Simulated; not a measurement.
# Ca₃P₂O₈: ¹⁷O NMR of the central transition

Cell: an entry of the Crystallography Open Database (COD), its atoms then relaxed with PBE in this cell.

```cif
data_Ca3P2O8
_symmetry_space_group_name_H-M 'R-3m:H'
_symmetry_Int_Tables_number 166
_cell_length_a 5.2522
_cell_length_b 5.2522
_cell_length_c 18.6900
_cell_angle_alpha 90.000
_cell_angle_beta 90.000
_cell_angle_gamma 120.000
loop_
_atom_site_label
_atom_site_type_symbol
_atom_site_symmetry_multiplicity
_atom_site_Wyckoff_symbol
_atom_site_fract_x
_atom_site_fract_y
_atom_site_fract_z
Ca1 Ca 3 a 0.0000 0.0000 0.0000
Ca2 Ca 6 c 0.0000 0.0000 0.2035
P P 6 c 0.0000 0.0000 0.4050
O6 O 6 c 0.0000 0.0000 0.3229
O8 O 18 h 0.8388 0.6776 0.4330
```

One atom of each set is listed; the run and its k-mesh use a cell of 13 atoms with edges of 6.93, 6.93, 6.93 Å.

Level of theory: DFT, PBE, plane waves and PAW, scalar-relativistic, 420 eV cutoff, Γ-centred 5×5×5 k-points, Fermi–Dirac smearing 0.02 eV.

¹⁷O has I = 5/2 and Q = -25.58 mb (Pyykkö 2018); at 21.1 T its Larmor frequency is ν₀ = 121.8 MHz. Only the quadrupole interaction is simulated: positions count from each site's isotropic chemical shift, and J coupling is left out, as are shift anisotropy and dipolar coupling, which fast spinning averages.

Q: Give C_Q, η, the quadrupolar product P_Q = |C_Q|(1 + η²/3)^½, the second-order isotropic shift and the breadth of the pattern (fast magic-angle spinning) for each O site.

A: 

| site | first shell | C_Q (MHz) | η | P_Q (MHz) | δ_QIS (ppm) | breadth (kHz) |
| --- | --- | --- | --- | --- | --- | --- |
| O6 | 1 P at 1.53 Å, 1 Ca at 2.23 Å, angle 180°; also 3 Ca at 3.04 Å | -5.17 | 0.00 | 5.17 | -10.8 | 2.82 |
| O8 | 1 P at 1.56 Å; also 4 Ca at 2.43–2.69 Å | -4.92 | 0.29 | 4.99 | -10.1 | 2.81 |

δ_QIS = −(ν_Q²/30ν₀²)[I(I+1) − 3/4](1 + η²/3) × 10⁶ ppm with ν_Q = 3|C_Q|/[2I(2I−1)]; it falls as 1/B₀² in ppm, and the breadth as 1/B₀ in kHz.

An axis of threefold or higher order runs through O6, so V_zz lies along it and η is zero. At O8 V_zz points along its bond to P (within 2°).

The relaxation (4 steps) took 31 s of wall time (31 s of CPU time) and 0.51 GiB at its peak, on 1 thread of Arm Neoverse V2 (aarch64; 8 cores open to the job, memory cap 2.5 GiB, no GPU), a shared host with a load of 0.3 a core.
